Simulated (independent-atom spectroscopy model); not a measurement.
Simulated characterisation of BaB₂S₄

Density 3.247 g/cm³ (from a cell in the Crystallography Open Database); formula mass 287 g/mol; mass fractions Ba 47.8 %, B 7.5 %, S 44.7 %.

**Neutron scattering length density.** Calculated from tabulated bound coherent scattering lengths (real part) and cross sections, with absorption scaled as 1/v; nuclear scattering only.

Wavelength 4.75 Å.

```
Scattering length density                                : 1.84 × 10⁻⁶ Å⁻²
Absorption coefficient                                   : 27.6 cm⁻¹
Incoherent coefficient                                   : 0.0244 cm⁻¹
N × coherent cross section (no crystal structure)        : 0.0979 cm⁻¹
1/e length, absorption and incoherent                    : 0.361 mm
X-ray scattering length density at Cu Kα (rₑNΣf₁, Henke) : 25.0 × 10⁻⁶ Å⁻²
```

**Ion backscattering.** Simulated ion backscattering from a thin film (Rutherford cross sections with L'Ecuyer screening, mean atomic weights, no energy loss or resonances); ideal resolution, and atoms about as light as the ion give no peak.

Conditions: 1.5 MeV ⁴He ions, scattering angle 170°.

```
energy (keV)  assignment  relative intensity  kinematic factor  cross section (b/sr)
         320           B                 1.2            0.2136                0.0437
         911           S                32.1            0.6076                 0.579
        1336          Ba               100.0            0.8907                  7.22
```
